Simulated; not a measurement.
# HgBr2: where the heat goes in a short trajectory

All numbers below come from an electronic-structure code, DFT PBEsol, scalar-relativistic, plane waves, PAW. Settings: plane waves to 420 eV, k-mesh 2×2×1 (shifted by 0.5, 0.5, 0.0 steps), Fermi–Dirac smearing 0.039 eV. The mesh is coarse. Spin–orbit coupling is left out, which can shift energies with elements as heavy as these. No spin polarisation.

18 atoms start on the lattice sites below (V = 595.0 Å³, 1.01 times the source cell's; static pressure 0.11 GPa, largest force component 0.10 eV/Å) with velocities drawn for 450 K; Nosé–Hoover thermostat aiming at the same temperature, fixed cell, 57 steps of 1.5 fs.

```yaml
crystal:
  lattice:
    - [0.00000, 6.82460, 0.00000]
    - [-6.96506, -3.41230, 0.00000]
    - [0.00000, 0.00000, 12.51745]
  atoms:
    - { symbol: Hg, position: [0.83537, 0.33333, 0.49590] }
    - { symbol: Hg, position: [0.16870, 0.00000, 0.49590] }
    - { symbol: Hg, position: [0.50203, 0.66667, 0.49590] }
    - { symbol: Hg, position: [0.49797, 0.33333, 0.99590] }
    - { symbol: Hg, position: [0.83130, 0.00000, 0.99590] }
    - { symbol: Hg, position: [0.16463, 0.66667, 0.99590] }
    - { symbol: Br, position: [0.56727, 0.33333, 0.36540] }
    - { symbol: Br, position: [0.90060, 0.00000, 0.36540] }
    - { symbol: Br, position: [0.23393, 0.66667, 0.36540] }
    - { symbol: Br, position: [0.76607, 0.33333, 0.86540] }
    - { symbol: Br, position: [0.09940, 0.00000, 0.86540] }
    - { symbol: Br, position: [0.43273, 0.66667, 0.86540] }
    - { symbol: Br, position: [0.23037, 0.33333, 0.12670] }
    - { symbol: Br, position: [0.56370, 0.00000, 0.12670] }
    - { symbol: Br, position: [0.89703, 0.66667, 0.12670] }
    - { symbol: Br, position: [0.10297, 0.33333, 0.62670] }
    - { symbol: Br, position: [0.43630, 0.00000, 0.62670] }
    - { symbol: Br, position: [0.76963, 0.66667, 0.62670] }
```

| t (fs) | T (K) | kinetic energy (meV/atom) | potential energy over the first frame (meV/atom) | P with the kinetic part (GPa) |
| --- | --- | --- | --- | --- |
| 0.0 | 450 | 54.9 | 0.0 | 0.30 |
| 6.0 | 438 | 53.5 | 1.5 | 0.42 |
| 12.0 | 409 | 49.9 | 5.0 | 0.56 |
| 18.0 | 368 | 45.0 | 10.0 | 0.68 |
| 24.0 | 326 | 39.8 | 15.3 | 0.78 |
| 30.0 | 292 | 35.7 | 19.6 | 0.84 |
| 36.0 | 274 | 33.5 | 22.0 | 0.85 |
| 42.0 | 272 | 33.2 | 22.6 | 0.80 |
| 48.0 | 281 | 34.3 | 22.0 | 0.71 |
| 54.0 | 292 | 35.7 | 21.1 | 0.58 |
| 60.0 | 302 | 36.8 | 20.7 | 0.45 |
| 66.0 | 306 | 37.3 | 21.0 | 0.30 |
| 72.0 | 305 | 37.3 | 22.0 | 0.16 |
| 78.0 | 302 | 36.9 | 23.4 | 0.02 |
| 84.0 | 298 | 36.4 | 25.0 | -0.10 |

T counts 3N − 3 degrees of freedom. Means over every step of the second half, not only the rows shown: T = 297 K, kinetic energy 36.2 meV/atom, potential energy 22.1 meV/atom, P = 0.33 GPa.

Problem. Does the potential energy follow equipartition for harmonic vibrations?

Solution. In a harmonic crystal each vibration holds as much potential as kinetic energy on average, here 36.2 meV/atom. The run has 22.1, a ratio of 0.61. The deficit can mean that slow modes haven't yet taken up their share, that the thermostat is still feeding kinetic energy, or that the atoms found a lower arrangement than the start. So short a run gives a rough mean. T is still well under the temperature that the thermostat aims for.

Problem. Split the rise of pressure into the kinetic part and the rest. Can a thermal Grüneisen parameter be estimated?

Solution. The program counts the kinetic part as N k_B T/V = 0.12 GPa. The pressure lies 0.22 GPa over the static one in all, so the forces add 0.10 GPa. The potential energy lies far under its harmonic share, so slow or unstable modes may dominate and no γ is drawn.

Wall-clock times with 18 atoms in the input: PBEsol single point, 2.2 s; PBEsol dynamics run, 68 s. They ran on 4 threads (processor not recorded). Launch command: `dft run input.yaml --threads 4 --pin off --max-ram 5120MiB --backend cpu --events-out ev --progress --plain --runs-dir out`. The times give a sense of scale, and aren't a controlled comparison. The program was a development build.
